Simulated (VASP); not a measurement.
ScF3:

```
Sc F
1.0
     4.01245    0.00000    0.00000
     0.00000    4.01245    0.00000
     0.00000    0.00000    4.01245
Sc F
1 3
Direct
  0.00000 0.00000 0.00000
  0.00000 0.00000 0.50000
  0.00000 0.50000 0.00000
  0.50000 0.00000 0.00000
```

| Item | Value |
| --- | --- |
| Program | VASP 6.6.1 |
| Task | relaxation of cell and atoms |
| Functional | LDA |
| Potentials or basis | VASP PAW LDA potentials, release 64 (Sc_sv, F) |
| Cutoff | 600 eV |
| k mesh | 7 × 7 × 7 |
| Occupations | fermi-dirac, width 0.05 eV |
| Spin | no spin polarisation |

At the start: pressure -2.4 GPa; volume 16.15 Å³/atom.

Q: How do energy, volume and symmetry change on relaxing?

A: Over 3 steps the energy falls by 3.0 meV/atom and the volume is 15.77 Å³/atom (-2.4 %); space group Pm-3m (No. 221, to 0.05 Å).

Step by step:
| step | energy change (eV) | largest force (eV/Å) | pressure (GPa) | volume (Å³) |
| --- | --- | --- | --- | --- |
| 1 | 0.0000 | 0.0000 | -2.45 | 64.60 |
| 2 | -0.0089 | 0.0000 | 1.32 | 62.32 |
| 3 | -0.0119 | 0.0000 | -0.05 | 63.07 |

Final structure:
```
CELL_PARAMETERS angstrom
3.98046 0.00000 0.00000
0.00000 3.98046 0.00000
0.00000 0.00000 3.98046
ATOMIC_POSITIONS crystal
Sc 0.00000 0.00000 0.00000
F 0.00000 0.00000 0.50000
F 0.00000 0.50000 0.00000
F 0.50000 0.00000 0.00000
```

Time and hardware: the LDA cell relaxation behind this (4 atoms in its input) took 42 s on one MPI rank of Intel Xeon Platinum 8488C (Sapphire Rapids). The command was `mpirun -np 1 vasp_std > vasp.out`. The host was shared with other jobs, which can slow a run.
